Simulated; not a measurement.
Computed with DFT PBE, scalar-relativistic, plane waves, PAW. Cutoff 420 eV, Γ-centred meshes of about 0.25 Å⁻¹ or finer for metals and 0.3 Å⁻¹ for insulators (2π included), Gaussian smearing. No spin polarisation.

A search over trial structures of KBr gave this relaxed cell.

```cif
data_structure
_symmetry_space_group_name_H-M 'P 1'
_symmetry_Int_Tables_number 1
_cell_length_a 4.7415
_cell_length_b 4.7415
_cell_length_c 4.7415
_cell_angle_alpha 60.000
_cell_angle_beta 60.000
_cell_angle_gamma 60.000
_cell_volume 75.37
loop_
_atom_site_label
_atom_site_type_symbol
_atom_site_fract_x
_atom_site_fract_y
_atom_site_fract_z
_atom_site_occupancy
K1 K 0.00000 0.00000 0.00000 1
Br1 Br 0.50000 0.50000 0.50000 1
```

**Question.** Does it survive phonon and random-displacement tests?

**Answer.** As far as tested, yes. The phonons on a 4×4×4 q mesh of the computed 2-atom cell show no imaginary mode. After random moves of the atoms it relaxes back. The optical modes at Γ lie at 100 cm⁻¹ without the long-range field that lifts LO modes in polar insulators, and the highest mode on the mesh lies at 145 cm⁻¹. The cell is of the rock salt type. Around K lie 6 Br at 3.35 Å; around Br lie 6 K at 3.35 Å. It has the structure into which a cell as deposited in COD relaxes.

Wall-clock times, where recorded: PBE cell relaxation (3 runs, 2 atoms), 2.3 to 2.5 s each on one thread; PBE phonon run, 57 s on 3 threads. They ran on Intel Xeon 6975P-C (Granite Rapids). This isn't a like-for-like benchmark. The hosts were shared with other jobs. The program was a development build.
